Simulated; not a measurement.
# HgS (F-43m): notebook, part 2 of 3

### Step 3. Relaxation of cell and atoms, PBEsol, target pressure 5 GPa, at which the enthalpy is minimised

The input, input.yaml:

```yaml
crystal:
  lattice:
    - [0.0, 2.92585, 2.92585]
    - [2.92585, 0.0, 2.92585]
    - [2.92585, 2.92585, 0.0]
  atoms:
    - { symbol: Hg, position: [0.0, 0.0, 0.0] }
    - { symbol: S, position: [0.75, 0.75, 0.75] }
kpoints:
  mp_grid: { grid: [8, 8, 8] }
scf:
  occupations: { method: fermi_dirac, width: 0.05 }
hamiltonian:
  xc: pbesol
  pseudopotentials: { kind: all_electron, lapw: { basis_error: 0.001 } }
output:
  forces: true
  stress: true
relax:
  f_tol: 0.02
  max_steps: 60
  cell: { p_target: 5 }
```

Potentials or basis: all-electron LAPW, scalar-relativistic.

Started as:

```sh
$ dft run input.yaml --threads 1 --pin off --max-ram 3072MiB --backend cpu --events-out ev --progress --plain --runs-dir out
```

Log:

```text
Warning: RAYON_NUM_THREADS=1 ignored (pool sized by the plan → 1); use --threads N
The last accepted step is kept in <dir> (removed where the run ends without a failure and the disk answers)
LAPW: plane waves up to 8.373 Å⁻¹, error target 1.0e-3 eV per atom; small_component_spin mean_spin; S in spheres of 1.059 Å, 14 of its electrons in bands, Dirac shells []; Hg in spheres of 1.399 Å, 44 of its electrons in bands, Dirac shells [] (how accurate: hamiltonian.pseudopotentials.lapw.basis_error, Limitations)
Engine: dft, aarch64-unknown-linux-gnu
Pseudopotentials: kind: all_electron
Pseudopotential: Hg, LAPW, valence charge 44, lapw/all_electron/scalar/gaussian/Hg, Koelling and Harmon's equation, gaussian nucleus
Pseudopotential: S, LAPW, valence charge 14, lapw/all_electron/scalar/gaussian/S, Koelling and Harmon's equation, gaussian nucleus
Functional definition: PBEsol
  exchange = pbesol_x
  correlation = pbesol_c
Crystal: 2 atoms, lattice volume = 50.094 Å³
Basis set: ecut = 267.1022714508079 eV, 531 PW (Γ), exchange–correlation at level 2
Bands: 35, of which v1, the nominal top of the filled ones, is band 29 counted from 1 (28 counted from 0)
Symmetry: 24 space group operations
Space group: F-43m (ITA 216), of the structure as read, at distance tolerance 3.7e-5 Å
k-points: 29 of 512 (time reversal used)
Non-local potential: Hg, projectors of the file, none
Non-local potential: S, projectors of the file, none
Initial density: superposition of atomic densities (chi_scale 0.1, normalization cell, long waves kept (reshape's long-wave potential 0.00 eV rms))
Initial wavefunctions: plane waves of lowest kinetic energy (no species holds an atomic orbital)
Functional: x = pbesol(κ = 0.804, μ = 0.12345679012345678), c = pbesol(β = 0.046)
iter 1 solved again at ethr=1.80e-3 eV; its pass at ethr=1.00e-1 eV (dr2=1.04e0 eV) is discarded
SCF iter   1: F=—  HF=-544530.749448 eV  |F-HF|=—  |Δ(HF+E_count)|=         —  Δρ=3.29e-2  dr2=1.04e0  ethr=1.80e-3  ⟨swp⟩=2.1  Hψ=6338  notcnv=0
preconditioner: auto → none  [insulator: Δε(μ)=0.844 eV  Ē_g=12.676 eV  σ=0.050 eV  W_gap=0.77  n_scr=14 (ndim 8)  ℏωp=22.3 eV  f_vac=0.296  D(μ)=0.07/eV (n_scr^D=0)  ε∞_Penn≈4.1]
iter 2 solved again at ethr=1.36e-4 eV; its pass at ethr=1.80e-3 eV (dr2=7.89e-2 eV) is discarded
SCF iter   2: F=—  HF=-544530.391625 eV  |F-HF|=—  |Δ(HF+E_count)|=   3.58e-1  Δρ=1.18e-2  dr2=7.89e-2  ethr=1.36e-4  ⟨swp⟩=2.0  Hψ=5155  notcnv=0
SCF iter   3: F=—  HF=-544530.317769 eV  |F-HF|=—  |Δ(HF+E_count)|=   7.39e-2  Δρ=5.15e-3  dr2=9.58e-3  ethr=1.36e-4  ⟨swp⟩=3.0  Hψ=3084  notcnv=0
SCF iter   4: F=—  HF=-544530.315389 eV  |F-HF|=—  |Δ(HF+E_count)|=         —  Δρ=9.95e-4  dr2=3.81e-4  ethr=1.65e-5  ⟨swp⟩=2.0  Hψ=2843  notcnv=0
the basis was enlarged: its passes take 99.7 KiB over the memory plan, 1 of 1 planned eigensolver slots
SCF iter   5: F=—  HF=-544530.314987 eV  |F-HF|=—  |Δ(HF+E_count)|=   4.02e-4  Δρ=1.67e-4  dr2=7.27e-6  ethr=6.57e-7  ⟨swp⟩=2.0  Hψ=2844  notcnv=0
SCF iter   6: F=—  HF=-544530.314989 eV  |F-HF|=—  |Δ(HF+E_count)|=   1.95e-6  Δρ=2.58e-5  dr2=2.61e-7  ethr=1.25e-8  ⟨swp⟩=3.0  Hψ=2902  notcnv=0
SCF iter   7: F=-544530.314989 eV  HF=-544530.314989 eV  |F-HF|=2.49e-8  |Δ(HF+E_count)|=   1.05e-7  Δρ=6.47e-6  dr2=1.39e-8  ethr=4.50e-10  ⟨swp⟩=3.0  Hψ=2973  notcnv=0
SCF 1 converged in 7 iterations: F = -544530.314989 eV  dr2 = 1.39e-8
relax step   1: F+E_penalty+E_count = -544530.31498921 eV  Δ(F+E_penalty+E_count) = +0.000e0 eV  max|allowed force component| = 2.128e-16 eV/Å  Δτ_max = 0.0000 Å  P = +0.801 GPa  Ω = 50.094 Å³  (7 SCF iters, accepted)
Crystal: 2 atoms, lattice volume = 46.696 Å³
Basis set: ecut = 279.9067637620359 eV, 531 PW (Γ), exchange–correlation at level 2
Initial density: handed on by an earlier stage of this run
Initial wavefunctions: those handed on with the density
iter 1 solved again at ethr=4.16e-7 eV; its pass at ethr=1.00e-1 eV (dr2=2.41e-4 eV) is discarded
SCF iter   1: F=—  HF=-544530.245104 eV  |F-HF|=—  |Δ(HF+E_count)|=         —  Δρ=6.05e-4  dr2=2.63e-4  ethr=4.16e-7  ⟨swp⟩=4.4  Hψ=5451  notcnv=0
preconditioner: auto → none  [insulator: Δε(μ)=0.782 eV  Ē_g=13.498 eV  σ=0.050 eV  W_gap=0.73  n_scr=14 (ndim 8)  ℏωp=23.1 eV  f_vac=0.287  D(μ)=0.06/eV (n_scr^D=0)  ε∞_Penn≈3.9]
SCF iter   2: F=—  HF=-544530.245050 eV  |F-HF|=—  |Δ(HF+E_count)|=   5.35e-5  Δρ=2.53e-4  dr2=4.68e-5  ethr=4.16e-7  ⟨swp⟩=3.0  Hψ=2902  notcnv=0
SCF iter   3: F=—  HF=-544530.245057 eV  |F-HF|=—  |Δ(HF+E_count)|=   7.18e-6  Δρ=1.03e-4  dr2=6.98e-6  ethr=8.07e-8  ⟨swp⟩=2.1  Hψ=2846  notcnv=0
iter 4 solved again at ethr=4.27e-10 eV; its pass at ethr=1.20e-8 eV (dr2=2.48e-7 eV) is discarded
SCF iter   4: F=—  HF=-544530.245057 eV  |F-HF|=—  |Δ(HF+E_count)|=   2.19e-7  Δρ=2.18e-5  dr2=2.48e-7  ethr=4.27e-10  ⟨swp⟩=2.0  Hψ=4980  notcnv=0
SCF iter   5: F=-544530.245057 eV  HF=-544530.245057 eV  |F-HF|=2.70e-8  |Δ(HF+E_count)|=   5.61e-8  Δρ=9.76e-6  dr2=3.29e-8  ethr=4.27e-10  ⟨swp⟩=3.0  Hψ=2888  notcnv=0
SCF 2 converged in 5 iterations: F = -544530.245057 eV  dr2 = 3.29e-8
relax step   2: F+E_penalty+E_count = -544530.24505718 eV  Δ(F+E_penalty+E_count) = +6.993e-2 eV  max|allowed force component| = 2.452e-16 eV/Å  Δτ_max = 0.0000 Å  P = +6.147 GPa  Ω = 46.696 Å³  (5 SCF iters, accepted)
Crystal: 2 atoms, lattice volume = 47.386 Å³
Basis set: ecut = 277.18409866697715 eV, 531 PW (Γ), exchange–correlation at level 2
iter 1 solved again at ethr=2.35e-8 eV; its pass at ethr=1.00e-1 eV (dr2=1.36e-5 eV) is discarded
SCF iter   1: F=—  HF=-544530.268767 eV  |F-HF|=—  |Δ(HF+E_count)|=         —  Δρ=1.29e-4  dr2=1.23e-5  ethr=2.35e-8  ⟨swp⟩=4.2  Hψ=5365  notcnv=0
preconditioner: auto → none  [insulator: Δε(μ)=0.773 eV  Ē_g=13.414 eV  σ=0.050 eV  W_gap=0.74  n_scr=14 (ndim 8)  ℏωp=22.9 eV  f_vac=0.289  D(μ)=0.06/eV (n_scr^D=0)  ε∞_Penn≈3.9]
SCF iter   2: F=—  HF=-544530.268764 eV  |F-HF|=—  |Δ(HF+E_count)|=   2.98e-6  Δρ=5.15e-5  dr2=2.17e-6  ethr=2.12e-8  ⟨swp⟩=3.0  Hψ=2904  notcnv=0
SCF iter   3: F=—  HF=-544530.268764 eV  |F-HF|=—  |Δ(HF+E_count)|=   1.05e-7  Δρ=2.21e-5  dr2=2.98e-7  ethr=3.75e-9  ⟨swp⟩=2.0  Hψ=2843  notcnv=0
iter 4 solved again at ethr=2.41e-11 eV; its pass at ethr=5.14e-10 eV (dr2=1.40e-8 eV) is discarded
SCF iter   4: F=-544530.268764 eV  HF=-544530.268764 eV  |F-HF|=3.41e-8  |Δ(HF+E_count)|=   7.72e-8  Δρ=4.66e-6  dr2=1.40e-8  ethr=2.41e-11  ⟨swp⟩=2.0  Hψ=4983  notcnv=0
SCF 3 converged in 4 iterations: F = -544530.268764 eV  dr2 = 1.40e-8
relax step   3: F+E_penalty+E_count = -544530.26876426 eV  Δ(F+E_penalty+E_count) = -2.371e-2 eV  max|allowed force component| = 2.035e-16 eV/Å  Δτ_max = 0.0000 Å  P = +4.884 GPa  Ω = 47.386 Å³  (4 SCF iters, accepted)
Crystal: 2 atoms, lattice volume = 47.322 Å³
Basis set: ecut = 277.43513944671764 eV, 531 PW (Γ), exchange–correlation at level 2
iter 1 solved again at ethr=1.85e-10 eV; its pass at ethr=1.00e-1 eV (dr2=1.07e-7 eV) is discarded
SCF iter   1: F=—  HF=-544530.266781 eV  |F-HF|=—  |Δ(HF+E_count)|=         —  Δρ=1.04e-5  dr2=7.39e-8  ethr=1.85e-10  ⟨swp⟩=5.2  Hψ=5429  notcnv=0
preconditioner: auto → none  [insulator: Δε(μ)=0.774 eV  Ē_g=13.422 eV  σ=0.050 eV  W_gap=0.74  n_scr=14 (ndim 8)  ℏωp=22.9 eV  f_vac=0.287  D(μ)=0.06/eV (n_scr^D=0)  ε∞_Penn≈3.9]
SCF iter   2: F=-544530.266781 eV  HF=-544530.266781 eV  |F-HF|=2.39e-8  |Δ(HF+E_count)|=   3.32e-8  Δρ=4.77e-6  dr2=2.15e-8  ethr=1.27e-10  ⟨swp⟩=3.0  Hψ=2923  notcnv=0
SCF 4 converged in 2 iterations: F = -544530.266781 eV  dr2 = 2.15e-8
relax step   4: F+E_penalty+E_count = -544530.26678139 eV  Δ(F+E_penalty+E_count) = +1.983e-3 eV  max|allowed force component| = 2.035e-16 eV/Å  Δτ_max = 0.0000 Å  P = +4.998 GPa  Ω = 47.322 Å³  (2 SCF iters, accepted)
iter 1 solved again at ethr=3.70e-11 eV; its pass at ethr=1.00e-1 eV (dr2=2.15e-8 eV) is discarded
SCF iter   1: F=—  HF=-544530.266782 eV  |F-HF|=—  |Δ(HF+E_count)|=         —  Δρ=4.77e-6  dr2=2.15e-8  ethr=3.70e-11  ⟨swp⟩=3.3  Hψ=4887  notcnv=0
iter 2 solved again at ethr=3.21e-12 eV; its pass at ethr=3.70e-11 eV (dr2=1.86e-9 eV) is discarded
SCF iter   2: F=-544530.266782 eV  HF=-544530.266782 eV  |F-HF|=3.49e-9  |Δ(HF+E_count)|=   3.49e-8  Δρ=1.75e-6  dr2=1.86e-9  ethr=5.33e-12 (applied; sched 3.21e-12)  ⟨swp⟩=2.0  Hψ=4958  notcnv=0
SCF 5 converged in 2 iterations: F = -544530.266782 eV  dr2 = 1.86e-9
relax step   5: F+E_penalty+E_count = -544530.26678223 eV  Δ(F+E_penalty+E_count) = -8.390e-7 eV  max|allowed force component| = 2.128e-16 eV/Å  Δτ_max = 0.0000 Å  P = +4.997 GPa  Ω = 47.322 Å³  stress off target by 2.65e-3 GPa  SCF on the basis re-selected at this cell (its energy is not comparable with the rows above)  (2 SCF iters)
basis re-selected at this cell: Δ(F+E_penalty+E_count) = -8.390e-7 eV, ΔP = -0.000 GPa vs the last step (what re-selecting the basis moved, after the strain that the cell walked since its last selection, with what the two solves' SCF thresholds leave and, on support functions, any second-order correction that the steps lacked; it is no measure of the basis error at this ecutwfc). This SCF's stress stands 2.65e-3 GPa from its target on what of the cell is left free (relax.cell.stress_tol is 5.00e-2 GPa) and its largest allowed force component is 2.13e-16 eV/Å (relax.f_tol is 2.00e-2 eV/Å): within both
SCF converged after 2 iterations
Free energy (F): -544530.266782 eV
Harris-Foulkes:  -544530.266782 eV  (|F-HF|=3.49e-9)
Internal energy: -544530.266215 eV  (E = F + TS)
E sigma→0 (E₀):  -544530.266498 eV
Entropy (-TS):   -0.000568 eV (-0.284 meV/atom)
Fermi energy:    11.165463 eV
--- Per-component energies (eV) ---
  E_band       = -6125.349361
  E_kinetic    = 621399.427888
  E_xc         = -10669.968406
  E_electrostatic = -1155259.725697  (all electrons and nuclei)
  E_smearing   = -0.000568  (= −TS)
  E_closure    = 0.000000  (closes the sum)
  E_atoms      = -544525.023000  (free atoms, spherical and without spin; not in F)
  Σ components = -544530.266782   (vs F -544530.266782, Δ=0.00e0)
  Basis errors (estimates in eV, not in F): energy 4.8e-4 per atom: plane waves 4.4e-4 (2.6e-4 summed), levels above the bands 7.5e-92, relativity 3.7e-8, radial functions 4.0e-5, core shells 3.4e-8; eigenvalues (radial functions only) 7.0e-7; not estimated: angular momenta, meshes, grids; target (lapw.basis_error) 1.0e-3; muffin-tin radii S 1.039 Å, Hg 1.372 Å
--- Forces (eV/Å), atoms counted from 1 ---
  atom   1  Hg     0.00000000    -0.00000000    -0.00000000
  atom   2  S     -0.00000000     0.00000000     0.00000000
  max |Σ_I F_I| component: 3.70e-17 eV/Å
--- Stress (GPa, compression-positive) ---
        4.997352      -0.000000      -0.000000
       -0.000000       4.997352      -0.000000
       -0.000000      -0.000000       4.997352
  P = ⅓ Tr σ = 4.9974 GPa (49.974 kbar)
--- Relaxed structure (4 steps of the walk, 4 accepted, 1 SCFs on fresh bases) ---
  F+E_penalty+E_count = -544530.26678223 eV   max|allowed force component| = 2.128e-16 eV/Å   (the final SCF, on the basis selected at the relaxed cell)
  cell:  # Å, volume = 47.3217 Å³
    - [1.388488878964048e-33, 2.870847440976224, 2.870847440976224]
    - [2.870847440976224, -8.929639487649521e-33, 2.870847440976224]
    - [2.870847440976224, 2.870847440976224, -8.050687811975031e-33]
  atoms:
    - { symbol: Hg, position: [-1.2808375970926387e-33, 1.4179722434623e-33, 1.4783114878649511e-33] }
    - { symbol: S, position: [0.75, 0.75, 0.75] }
```

Run time: 60 s. Hardware: 1 thread of Arm Neoverse V1, shared host; peak memory 0.31 GiB.

What came out:

```yaml
Free_energy: -544530.2668 eV
Relaxed_volume: 23.66 Å³/atom
Relaxed_cell: a = 4.060 Å, b = 4.060 Å, c = 4.060 Å, α = 60.00°, β = 60.00°, γ = 60.00°
Space_group_after_relaxing_to_0.05_Å: F-43m (No. 216)
Energy_change_on_relaxing_the_enthalpy_is_what_falls: +24.1 meV/atom
Ionic_steps: 5
Pressure_after_relaxing: 5.0 GPa
```

Step by step:
| step | energy change (eV) | largest force (eV/Å) | volume (Å³) |
| --- | --- | --- | --- |
| 1 | 0.0000 | 0.0000 | 50.09 |
| 2 | 0.0699 | 0.0000 | 46.70 |
| 3 | 0.0462 | 0.0000 | 47.39 |
| 4 | 0.0482 | 0.0000 | 47.32 |
| 5 | 0.0482 | 0.0000 | 47.32 |

Final structure:
```xyz
2
Lattice="0.0000 2.8708 2.8708 2.8708 0.0000 2.8708 2.8708 2.8708 0.0000" Properties=species:S:1:pos:R:3 pbc="T T T"
Hg    0.0000    0.0000    0.0000
S     4.3063    4.3063    4.3063
```

The run has no spin-orbit coupling, so splittings on Hg are missing.

[end of part 2 of 3]
